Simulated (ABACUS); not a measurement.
# LiPb under changes of volume

One of the cells (21.844 Å³/atom); the others are scaled copies at fixed shape and fractional positions:

```xyz
2
Lattice="3.5220 0.0000 0.0000 0.0000 3.5220 0.0000 0.0000 0.0000 3.5220" Properties=species:S:1:pos:R:3 pbc="T T T"
Pb    0.0000    0.0000    0.0000
Li    1.7610    1.7610    1.7610
```

| Item | Value |
| --- | --- |
| Program | ABACUS 3.10.1 |
| Functional | PBE |
| Potentials or basis | PseudoDojo NC SR 0.4.1 PBE standard |
| Cutoff | 1007 eV |
| Density cutoff | 4027 eV |
| Basis | plane waves |
| k mesh | 8 × 8 × 8 |
| Occupations | fermi-dirac, width 0.05 eV |
| Spin | no spin polarisation |

```csv
volume (Å³/atom),energy over the lowest point (meV/atom),pressure (GPa)
20.534,27.75,4.2
20.971,17.58,3.2
21.407,?,?
21.844,4.60,1.6
22.281,1.35,0.8
22.718,0.00,0.2
23.155,0.37,-0.4
```

Question: What does the run at 21.407 Å³/atom give?

Answer: Energy over the lowest point 9.94 meV/atom; pressure 2.4 GPa.

Worked out: A Birch-Murnaghan fit of order 3 (a polynomial in V^(-2/3)) to the other rows has its minimum at 22.84 Å³/atom with B0 = V·E''(V) = 32 GPa and B' = 3.9. It gives 9.95 meV/atom at 21.407 Å³/atom, against the run's 9.94, and -dE/dV = 2.4 GPa, against 2.4.

Energies are extrapolated to zero smearing.

Timing: 7 timed runs behind this (PBE equation of state; inputs of 2 atoms) took 3.3 to 4.4 s of wall time each (median 4.3 s), on 4 MPI ranks of AMD EPYC 7B13 (Zen 3). Launch command: `OMP_NUM_THREADS=1 mpirun -np 4 abacus > log`. The hosts were shared, so the times are rough.
